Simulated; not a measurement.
A sound run on EuSi (Cmcm), field of 1000 T on the spins (DFT, PBE, all-electron LAPW, scalar-relativistic):

```yaml
crystal:
  lattice:
    - [2.3018191081, -5.5467029939, 0.0]
    - [2.3018191081, 5.5467029939, 0.0]
    - [0.0, 0.0, 3.94654927]
  atoms:
    - { symbol: Eu, position: [0.14181147, 0.85818853, 0.75], spin: 6.8 }
    - { symbol: Eu, position: [0.85818853, 0.14181147, 0.25], spin: 6.8 }
    - { symbol: Si, position: [0.43492788, 0.56507212, 0.75] }
    - { symbol: Si, position: [0.56507212, 0.43492788, 0.25] }
magnetization:
  spin_polarized: true
  magnetic_field: 1000
kpoints:
  mp_grid: { grid: [7, 7, 7] }
scf:
  occupations: { method: fermi_dirac, width: 0.05 }
  convergence: { dr2_threshold: 1.0e-10 }
hamiltonian:
  xc: pbe
  pseudopotentials: { kind: all_electron, lapw: { basis_error: 0.001 } }
output:
  forces: true
  stress: true
  eigenvalues: false
```

It converged in 21 iterations. Site moments (μB): Eu1 7.00, Eu2 7.00, Si3 -0.04, Si4 -0.04. Cell moment 14.29 μB. Pressure -0.81 GPa.

The input is then changed, output keys apart:

```diff
+  max_iter: 5
```

**Question.** How does the run end?

**Answer.** The run ended without an accepted result. The fault put in on purpose is too few SCF iterations; the log may name another complaint first.
```
settings of this run that can trade accuracy for cost: output.eigenvalues: false. Do not mix this run's numbers with those of runs without the same settings; the input reference describes each key
LAPW: plane waves up to 7.137 Å⁻¹, error target 1.0e-3 eV per atom; small_component_spin mean_spin; Si in spheres of 1.223 Å, 12 of its electrons in bands, Dirac shells []; Eu in spheres of 1.844 Å, 27 of its electrons in bands, Dirac shells [] (how accurate: hamiltonian.pseudopotentials.lapw.basis_error, Limitations)
Engine: dft
Pseudopotentials: kind: all_electron
Pseudopotential: Eu, LAPW, valence charge 27, lapw/all_electron/scalar/gaussian/Eu, Koelling and Harmon's equation, gaussian nucleus
Pseudopotential: Si, LAPW, valence charge 12, lapw/all_electron/scalar/gaussian/Si, Koelling and Harmon's equation, gaussian nucleus
Functional definition: PBE
  parameter kappa = 0.804
  parameter beta = 0.06672455060314922
  exchange = pbe_x(kappa = kappa, mu = beta*pi^2/3)
  correlation = pbe_c(beta = beta)
Crystal: 4 atoms, lattice volume = 100.775 Å³
[...]
Initial wavefunctions: plane waves of lowest kinetic energy (no species holds an atomic orbital)
Functional: x = pbe(κ = 0.804, μ = 0.2195149727645171), c = pbe(β = 0.06672455060314922)
iter 1 solved again at ethr=8.98e-3 eV; its pass at ethr=1.00e-1 eV (dr2=7.00e0 eV) is discarded
SCF iter   1: F=—  HF=-605933.634949 eV  |F-HF|=—  |Δ(HF+E_count)|=         —  Δρ=3.90e-2 (↑3.90e-2 ↓1.84e-2)  dr2=7.01e0  dr2_m=3.35e-1  M=10.937 μB ∫|m|=10.993 μB  β_m=0.30  ethr=8.98e-3  ⟨swp⟩=2.0  Hψ=44546  notcnv=0
preconditioner: auto → Kerker (q_TF=auto, 2.614 Å⁻¹)  [metal: Δε(μ)=0.001 eV  Ē_g=10.918 eV  σ=0.050 eV  W_gap=0.00  n_scr=26 (ndim 8)  ℏωp=22.8 eV  f_vac=0.000  D(μ)=32.25/eV (n_scr^D=756)]
[...]
SCF iter   5: F=—  HF=-605930.710432 eV  |F-HF|=—  |Δ(HF+E_count)|=         —  Δρ=8.83e-3 (↑8.83e-3 ↓5.34e-3)  dr2=5.56e-1  dr2_m=1.49e-2  M=13.809 μB ∫|m|=13.875 μB  β_m=0.30  ethr=1.04e-3  ⟨swp⟩=2.0  Hψ=20130  notcnv=0
Mixer restart at iter 5: flushing history
the basis was enlarged: its passes take 6.4 MiB over the memory plan, 2 of 2 planned eigensolver slots
spin-set hold released at iteration 5 (site moments contracting): the magnetisation degrees of freedom join the quasi-Newton model from the next iteration; the mixer history was flushed
Error: did not converge after 5 iterations: onsite_residual = 6.16e0 (threshold 1.00e-10), under the density mixer `msr1`, which `scf.mixing.algorithm: auto` chose by the deck's other keys (type `scf.mixing.algorithm: msr1` to keep it); raise `scf.max_iter`, which need not help a stalled SCF, or adjust the mixing (`scf.mixing`) or, under a smearing, its width (`scf.occupations.width`, in either direction: another width is another result); this SCF holds its density and magnetisation to the symmetry operations that it keeps, and cannot end on a state that breaks one of them: if the state sought breaks one, re-run with `crystal.symmetry.detect: false`, without `crystal.symmetry.time_reversal: true`, on a non-collinear deck whose state breaks time reversal, with `crystal.symmetry.time_reversal: false` beside it (there exact exchange or a DFT+U term alone can polarise the run; a magnetic state wants starting moments), where the deck allows it (that run may end on another state, and need not converge either) — the other mixer that `auto` picks from is left to try (`scf.mixing.algorithm: broyden`); it can need more iterations, either can converge an SCF that the other leaves open, and the two can end on different states; the input reference at `scf.mixing.algorithm` says more, and from which start to try it
```

Run times: of two timed runs behind this (inputs of 4 atoms; 1 unconverged or failed), the shorter lasted 26 s of wall time and the longer 1.8 min, on 2 threads of Arm Neoverse V1. Launch command: `dft run input.yaml --threads 2 --pin off --max-ram 6144MiB --backend cpu --events-out ev --progress --plain --runs-dir out`. The hosts were shared with other jobs. The program was a development build.
